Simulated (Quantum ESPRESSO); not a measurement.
TiSi:

```xyz
2
Lattice="3.7989 0.0000 0.0000 0.0000 1.8067 2.1395 0.0000 -1.8067 2.1395" Properties=species:S:1:pos:R:3 pbc="T T T"
Ti    0.0000    0.0000    0.1919
Si    1.8995    0.0000    2.3819
```

The cell comes from a database or a generator and needn't be the stable form of this composition.

```yaml
Program: Quantum ESPRESSO 7.5
Task: single point
Functional: PBEsol
Potentials_or_basis: GBRV 1.5 PBEsol
Cutoff: 612 eV
Density_cutoff: 4898 eV
k_mesh: 7 × 10 × 10
Occupations: fermi-dirac, width 0.05 eV
Spin: no spin polarisation
```

On this cell: pressure -4.5 GPa; largest force 0.042 eV/Å; band gap on the k mesh none (metal or under the smearing width).

The same run follows on a disturbed copy (atoms moved at random, drawn with an rms of 0.05 Å):

```
CELL_PARAMETERS angstrom
3.79895 0.00000 0.00000
0.00000 1.80670 2.13948
0.00000 -1.80670 2.13948
ATOMIC_POSITIONS crystal
Ti 0.00184 0.04529 0.05944
Si 0.50296 0.55585 0.56563
```

Question: What changes?

Answer: The energy (extrapolated to zero smearing) moves by -0.1 meV/atom; pressure -4.5 GPa; largest force 0.067 eV/Å; band gap on the k mesh none (metal or under the smearing width).

Forces in eV/Å, atoms in the order of the input:
```
Ti   0.035  0.049  0.029
Si  -0.035 -0.049 -0.029
```

Stress tensor (GPa, compression positive):
```
-3.87  0.01  0.01
 0.01 -4.24  0.00
 0.01  0.00 -5.49
```

Of two timed runs behind this (PBEsol single point; inputs of 2 atoms), the shorter took 15 s of wall time and the longer 29 s, on 2 MPI ranks of Arm Neoverse V2. Launch command of the longer: `OMP_NUM_THREADS=1 mpirun -n 2 pw.x -nk 2 -in pw.in > pw.out`. The hosts were shared with other jobs.
